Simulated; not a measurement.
# RbCl: energies, forces and stress near the listed structure, part 2 of 2

Aim: see how energy, forces, stress and gap of RbCl answer to further strains and shifts, swapped elements, distortions that keep the symmetry. Nothing is relaxed unless a step says so.

DFT PBEsol, scalar-relativistic, plane waves, PAW. Earlier steps stand in the parts before.

## Step 6: A change within the space group

Against the listed cell: strain xx, yy, zz, yz, xz, xy = +2.1, +2.1, +2.1, +0.0, +0.0, +0.0 %.

Input file input.yaml:

```yaml
crystal:
  lattice:
    - [4.0170908622, 0.0, 0.0]
    - [0.0, 4.0170908622, 0.0]
    - [0.0, 0.0, 4.0170908622]
  atoms:
    - { symbol: Rb, position: [0.0, 0.0, 0.0] }
    - { symbol: Cl, position: [0.5, 0.5, 0.5] }
basis:
  ecutwfc: 420
kpoints:
  mp_grid: { grid: [6, 6, 6] }
hamiltonian:
  xc: pbesol
scf:
  occupations: { method: gaussian, width: 0.02 }
output:
  forces: true
  stress: true
  eigenvalues: true
  write_density: true
  write_potential: true
  elf: true
  volumetric_format: npy
```

Launch:

```sh
> dft run input.yaml --threads 1 --pin off --max-ram 1331MiB --backend cpu --events-out ev --progress --plain --runs-dir out
```

The program printed (excerpt; [...] marks lines left out):

```text
Warning: RAYON_NUM_THREADS=1 ignored (pool sized by the plan → 1); use --threads N
[...]
Pseudopotentials: kind: paw
Pseudopotential: Rb, paw, valence charge 9, recommended cutoff 420 eV (normal), Rb.paw
Pseudopotential: Cl, paw, valence charge 7, recommended cutoff 420 eV (normal), Cl.paw
Functional definition: PBEsol
[...]
Crystal: 2 atoms, lattice volume = 64.824 Å³
Basis set: ecut = 420 eV, 1309 PW (Γ), exchange–correlation on 54×54×54 points (8 copies of the dense FFT grid, shifted against one another)
Bands: 12, of which v1, the nominal top of the filled ones, is band 8 counted from 1 (7 counted from 0)
Symmetry: 48 space group operations
Space group: Pm-3m (ITA 221), of the structure as read, at distance tolerance 4.0e-5 Å
k-points: 20 of 216
[...]
SCF iter   1: F=—  HF=-4281.585322 eV  |F-HF|=—  |Δ(HF+E_count)|=         —  Δρ=3.32e-3  dr2=1.17e-2  ethr=1.77e-3  ⟨swp⟩=8.6  Hψ=1736  notcnv=0
[...]
SCF iter   6: F=-4281.582396 eV  HF=-4281.582396 eV  |F-HF|=1.26e-10  |Δ(HF+E_count)|=   6.89e-8  Δρ=8.25e-7  dr2=7.14e-10  ethr=1.91e-10  ⟨swp⟩=6.3  Hψ=1483  notcnv=0
[...]
SCF converged after 6 iterations
Free energy (F): -4281.582396 eV
[...]
E sigma→0 (E₀):  -4281.582396 eV
Fermi energy:    4.321368 eV
[...]
--- Forces (eV/Å), atoms counted from 1 ---
  atom   1  Rb    -0.00000000     0.00000000    -0.00000000
  atom   2  Cl     0.00000000    -0.00000000     0.00000000
[...]
--- Stress (GPa, compression-positive) ---
       -1.540202       0.000000       0.000000
        0.000000      -1.540202       0.000000
        0.000000      -0.000000      -1.540202
  P = ⅓ Tr σ = -1.5402 GPa (-15.402 kbar)
--- Band table (eV; the first three rows and the last of 20) ---
  k-point 0: bands = ["-22.5455", "-10.2249", "-6.4850", "-6.4850", "-6.4850", "1.9591", "1.9591", "1.9591", "6.5839", "8.2094", "8.2094", "12.7718"]
[...]
```

It took 3 s on 1 thread of an x86-64 CPU, shared host; peak memory 0.32 GiB.

Density in a lattice plane of the grid's cell (edges 4.02 and 4.02 Å, at 0.000 of the third edge), which holds Rb.

Ten even steps from '0' (0.02 e/Å³) to '9' (2.09 e/Å³):
```
679975210000000001257997
999863200000000000236899
987642100000000000124678
654321000000000000012345
222110000000000000001122
110000000000000000000001
000000000000000000000000
000000000000000000000000
000000000000000000000000
000000000000000000000000
000000000000000000000000
000000000000000000000000
000000000000000000000000
110000000000000000000001
222110000000000000001122
654321000000000000012345
987642100000000000124678
999863200000000000236899
679975210000000001257997
468985210000000001258986
```
Columns run along the first of these edges and rows up along the second, over one cell in 24 and 20 even steps from the bottom left corner. Atoms in the plane (fractional): Rb at (0.00, 0.00).

ELF in the same plane.

Values, 12 rows by 12 columns:
```
0.38 0.67 0.87 0.80 0.39 0.04 0.01 0.04 0.39 0.80 0.87 0.67
0.84 0.87 0.85 0.63 0.15 0.02 0.01 0.02 0.15 0.63 0.85 0.87
0.84 0.80 0.63 0.25 0.03 0.01 0.01 0.01 0.03 0.25 0.63 0.80
0.50 0.39 0.15 0.03 0.01 0.02 0.02 0.02 0.01 0.03 0.15 0.39
0.06 0.04 0.02 0.01 0.02 0.02 0.03 0.02 0.02 0.01 0.02 0.04
0.01 0.01 0.01 0.01 0.02 0.03 0.03 0.03 0.02 0.01 0.01 0.01
0.06 0.04 0.02 0.01 0.02 0.02 0.03 0.02 0.02 0.01 0.02 0.04
0.50 0.39 0.15 0.03 0.01 0.02 0.02 0.02 0.01 0.03 0.15 0.39
0.84 0.80 0.63 0.25 0.03 0.01 0.01 0.01 0.03 0.25 0.63 0.80
0.84 0.87 0.85 0.63 0.15 0.02 0.01 0.02 0.15 0.63 0.85 0.87
0.38 0.67 0.87 0.80 0.39 0.04 0.01 0.04 0.39 0.80 0.87 0.67
0.01 0.38 0.84 0.84 0.50 0.06 0.01 0.06 0.50 0.84 0.84 0.38
```
Columns run along the first of these edges and rows up along the second, over one cell in 12 and 12 even steps from the bottom left corner. Atoms in the plane (fractional): Rb at (0.00, 0.00).

Both are smooth fields of the valence electrons: close to the nuclei they are not physical.

Outside the cores ELF peaks at 0.87 in the shell around Cl, 0.8 Å from Cl.

## Step 7: Changing settings: ecutrho_ratio 12, lower_state_search standard

Changes to input.yaml since step 6:

```diff
@@ -10,2 +10,3 @@
   ecutwfc: 420
+  ecutrho_ratio: 12
 kpoints:
@@ -16,9 +17,6 @@
   occupations: { method: gaussian, width: 0.02 }
+  lower_state_search: standard
 output:
   forces: true
+  eigenvalues: true
   stress: true
-  eigenvalues: true
-  write_density: true
-  write_potential: true
-  elf: true
-  volumetric_format: npy
```

Launch:

```sh
> dft run input.yaml --threads 1 --pin off --max-ram 1331MiB --backend cpu --events-out ev --progress --plain --runs-dir out
```

The program printed (excerpt; [...] marks lines left out):

```text
Warning: RAYON_NUM_THREADS=1 ignored (pool sized by the plan → 1); use --threads N
[...]
Pseudopotentials: kind: paw
Pseudopotential: Rb, paw, valence charge 9, recommended cutoff 420 eV (normal), Rb.paw
Pseudopotential: Cl, paw, valence charge 7, recommended cutoff 420 eV (normal), Cl.paw
Functional definition: PBEsol
[...]
Crystal: 2 atoms, lattice volume = 64.824 Å³
Basis set: ecut = 420 eV, 1309 PW (Γ), exchange–correlation on 96×96×96 points (8 copies of the dense FFT grid, shifted against one another)
Bands: 12, of which v1, the nominal top of the filled ones, is band 8 counted from 1 (7 counted from 0)
Symmetry: 48 space group operations
Space group: Pm-3m (ITA 221), of the structure as read, at distance tolerance 4.0e-5 Å
k-points: 20 of 216
[...]
SCF iter   1: F=—  HF=-4281.585311 eV  |F-HF|=—  |Δ(HF+E_count)|=         —  Δρ=3.32e-3  dr2=1.17e-2  ethr=1.77e-3  ⟨swp⟩=8.6  Hψ=1736  notcnv=0
[...]
SCF iter   6: F=-4281.582396 eV  HF=-4281.582396 eV  |F-HF|=1.30e-10  |Δ(HF+E_count)|=   6.99e-8  Δρ=8.23e-7  dr2=7.19e-10  ethr=1.92e-10  ⟨swp⟩=2.7  Hψ=916  notcnv=0
[...]
SCF converged after 6 iterations
Free energy (F): -4281.582396 eV
[...]
E sigma→0 (E₀):  -4281.582396 eV
Fermi energy:    4.321369 eV
[...]
--- Forces (eV/Å), atoms counted from 1 ---
  atom   1  Rb    -0.00000000     0.00000000     0.00000000
  atom   2  Cl     0.00000000    -0.00000000     0.00000000
[...]
--- Stress (GPa, compression-positive) ---
       -1.540198       0.000000       0.000000
        0.000000      -1.540198      -0.000000
        0.000000       0.000000      -1.540198
  P = ⅓ Tr σ = -1.5402 GPa (-15.402 kbar)
--- Band table (eV; the first three rows and the last of 20) ---
  k-point 0: bands = ["-22.5455", "-10.2249", "-6.4850", "-6.4850", "-6.4850", "1.9591", "1.9591", "1.9591", "6.5839", "8.2094", "8.2094", "12.7718"]
[...]
```

It took 3.6 s on 1 thread of an x86-64 CPU, shared host; peak memory 0.4 GiB.

| run | ending | energy change | pressure (GPa) | gap (eV) | force (eV/Å) | cycles | time |
| --- | --- | --- | --- | --- | --- | --- | --- |
| step 6 | converged | 0 | -1.5 | 4.53 | 0.00 | 6 | 3 s |
| variant | converged | 0.0 meV/atom | -1.5 | 4.53 | 0.00 | 6 | 3.6 s |

The changed input (numerical grids and search for lower states) leaves the energy the same to the digits printed.

## Step 8: A change within a subgroup

Against the listed cell: strain xx, yy, zz, yz, xz, xy = +0.6, +1.2, +3.9, +0.4, +0.0, +0.0 %; atoms moved by 0.06 Å root mean square, at most 0.06 Å.

Input file input.yaml:

```yaml
crystal:
  lattice:
    - [3.9582481031, 0.0, 0.0]
    - [0.0, 3.9838712711, 0.0165704358]
    - [0.0, 0.0165704358, 4.0891584822]
  atoms:
    - { symbol: Rb, position: [0.0152440167, 0.0, 0.0] }
    - { symbol: Cl, position: [0.4847559833, 0.5, 0.5] }
basis:
  ecutwfc: 420
kpoints:
  mp_grid: { grid: [6, 6, 6] }
hamiltonian:
  xc: pbesol
scf:
  occupations: { method: gaussian, width: 0.02 }
output:
  forces: true
  stress: true
  eigenvalues: true
```

Launch:

```sh
> dft run input.yaml --threads 1 --pin off --max-ram 1331MiB --backend cpu --events-out ev --progress --plain --runs-dir out
```

The program printed (excerpt; [...] marks lines left out):

```text
Warning: RAYON_NUM_THREADS=1 ignored (pool sized by the plan → 1); use --threads N
[...]
Pseudopotentials: kind: paw
Pseudopotential: Rb, paw, valence charge 9, recommended cutoff 420 eV (normal), Rb.paw
Pseudopotential: Cl, paw, valence charge 7, recommended cutoff 420 eV (normal), Cl.paw
Functional definition: PBEsol
[...]
Crystal: 2 atoms, lattice volume = 64.481 Å³
Basis set: ecut = 420 eV, 1271 PW (Γ), exchange–correlation on 54×54×60 points (8 copies of the dense FFT grid, shifted against one another)
Bands: 12, of which v1, the nominal top of the filled ones, is band 8 counted from 1 (7 counted from 0)
Symmetry: 2 space group operations
Space group: P2 (ITA 3), of the structure as read, at distance tolerance 4.0e-5 Å
k-points: 80 of 216 (time reversal used)
[...]
SCF iter   1: F=—  HF=-4281.581196 eV  |F-HF|=—  |Δ(HF+E_count)|=         —  Δρ=3.36e-3  dr2=1.19e-2  ethr=1.77e-3  ⟨swp⟩=8.8  Hψ=7029  notcnv=0
[...]
SCF iter   6: F=-4281.578219 eV  HF=-4281.578219 eV  |F-HF|=3.17e-10  |Δ(HF+E_count)|=   6.37e-8  Δρ=1.35e-6  dr2=1.34e-9  ethr=1.67e-10  ⟨swp⟩=2.8  Hψ=3561  notcnv=0
[...]
SCF converged after 6 iterations
Free energy (F): -4281.578219 eV
[...]
E sigma→0 (E₀):  -4281.578219 eV
Fermi energy:    4.392568 eV
[...]
--- Forces (eV/Å), atoms counted from 1 ---
  atom   1  Rb    -0.05593247     0.00000000    -0.00000000
  atom   2  Cl     0.05596680    -0.00000000     0.00000000
[...]
--- Stress (GPa, compression-positive) ---
       -0.977086       0.000000      -0.000000
        0.000000      -1.187681      -0.030760
       -0.000000      -0.030760      -2.057608
  P = ⅓ Tr σ = -1.4075 GPa (-14.075 kbar)
--- Band table (eV; the first three rows and the last of 80) ---
  k-point 0: bands = ["-22.4950", "-10.1939", "-6.4530", "-6.4262", "-6.4173", "1.9199", "2.0258", "2.0493", "6.6368", "8.2012", "8.3253", "12.7070"]
[...]
```

Run time: 9.5 s. Hardware: 1 thread of an x86-64 CPU, shared host; peak memory 0.38 GiB.

## Step 9: Changed: ecutwfc 40.4 Ry, occupations.method fermi_dirac, occupations.width 0.1

Changes to input.yaml since step 8:

```diff
@@ -9,3 +9,3 @@
 basis:
-  ecutwfc: 420
+  ecutwfc: "40.4 Ry"
 kpoints:
@@ -15,6 +15,6 @@
 scf:
-  occupations: { method: gaussian, width: 0.02 }
+  occupations: { method: fermi_dirac, width: 0.1 }
 output:
   forces: true
+  eigenvalues: true
   stress: true
-  eigenvalues: true
```

Launch:

```sh
> dft run input.yaml --threads 1 --pin off --max-ram 1331MiB --backend cpu --events-out ev --progress --plain --runs-dir out
```

The program printed (excerpt; [...] marks lines left out):

```text
Warning: RAYON_NUM_THREADS=1 ignored (pool sized by the plan → 1); use --threads N
[...]
Pseudopotentials: kind: paw
Pseudopotential: Rb, paw, valence charge 9, recommended cutoff 420 eV (normal), Rb.paw
Pseudopotential: Cl, paw, valence charge 7, recommended cutoff 420 eV (normal), Cl.paw
Functional definition: PBEsol
[...]
Crystal: 2 atoms, lattice volume = 64.481 Å³
Basis set: ecut = 549.6700021689576 eV, 1875 PW (Γ), exchange–correlation on 64×64×64 points (8 copies of the dense FFT grid, shifted against one another)
Bands: 12, of which v1, the nominal top of the filled ones, is band 8 counted from 1 (7 counted from 0)
Symmetry: 2 space group operations
Space group: P2 (ITA 3), of the structure as read, at distance tolerance 4.0e-5 Å
k-points: 80 of 216 (time reversal used)
[...]
SCF iter   1: F=—  HF=-4281.581220 eV  |F-HF|=—  |Δ(HF+E_count)|=         —  Δρ=3.32e-3  dr2=1.16e-2  ethr=1.77e-3  ⟨swp⟩=8.6  Hψ=6942  notcnv=0
[...]
SCF iter   6: F=-4281.578387 eV  HF=-4281.578387 eV  |F-HF|=3.37e-10  |Δ(HF+E_count)|=   7.04e-8  Δρ=1.37e-6  dr2=1.59e-9  ethr=2.17e-10  ⟨swp⟩=3.7  Hψ=4744  notcnv=0
[...]
SCF converged after 6 iterations
Free energy (F): -4281.578387 eV
[...]
E sigma→0 (E₀):  -4281.578387 eV
Fermi energy:    4.562991 eV
[...]
--- Forces (eV/Å), atoms counted from 1 ---
  atom   1  Rb    -0.05588570     0.00000000    -0.00000000
  atom   2  Cl     0.05591885    -0.00000000     0.00000000
[...]
--- Stress (GPa, compression-positive) ---
       -0.977197       0.000000      -0.000000
        0.000000      -1.187852      -0.030721
       -0.000000      -0.030721      -2.057877
  P = ⅓ Tr σ = -1.4076 GPa (-14.076 kbar)
--- Band table (eV; the first three rows and the last of 80) ---
  k-point 0: bands = ["-22.4951", "-10.1938", "-6.4530", "-6.4262", "-6.4174", "1.9199", "2.0258", "2.0493", "6.6368", "8.2012", "8.3253", "12.7070"]
[...]
```

It took 13 s on 1 thread of an x86-64 CPU, shared host; peak memory 0.42 GiB.

| run | ending | energy change | pressure (GPa) | gap (eV) | force (eV/Å) | cycles | time |
| --- | --- | --- | --- | --- | --- | --- | --- |
| step 8 | converged | 0 | -1.4 | 4.49 | 0.06 | 6 | 9.5 s |
| variant | converged | -0.1 meV/atom (σ→0) | -1.4 | 4.49 | 0.06 | 6 | 13 s |

Changing the cutoff and smearing leaves the energy as it was (-0.1 meV/atom).

## Step 10: Summary of results

What follows sums up all 2 parts.

| step | case | energy (meV/atom) | pressure (GPa) | largest force (eV/Å) | gap on the mesh (eV) |
| --- | --- | --- | --- | --- | --- |
| 2 | a distortion that keeps the symmetry | +0.0 | -1.9 | 0.00 | 4.39 |
| 5 | substitution of an element, cell strained: Rb → Cs | n/a | -2.0 | 0.00 | 4.54 |
| 6 | a change within the space group | -12.8 | -1.5 | 0.00 | 4.53 |
| 8 | a change within a subgroup | -10.7 | -1.4 | 0.06 | 4.49 |

Energies are counted from step 2, with the smearing taken to zero. Other atoms or functionals have another zero of energy (n/a). 

Among the distorted cells of the listed formula and level the largest force, 0.06 eV/Å, comes in step 8, shared by 2 atoms. Among the distorted cells of the listed formula and level the gap runs from 4.39 eV to 4.53 eV.

The gaps are Kohn-Sham values of a semilocal functional, not quasiparticle or optical gaps. Such gaps usually fall short of the measured ones.
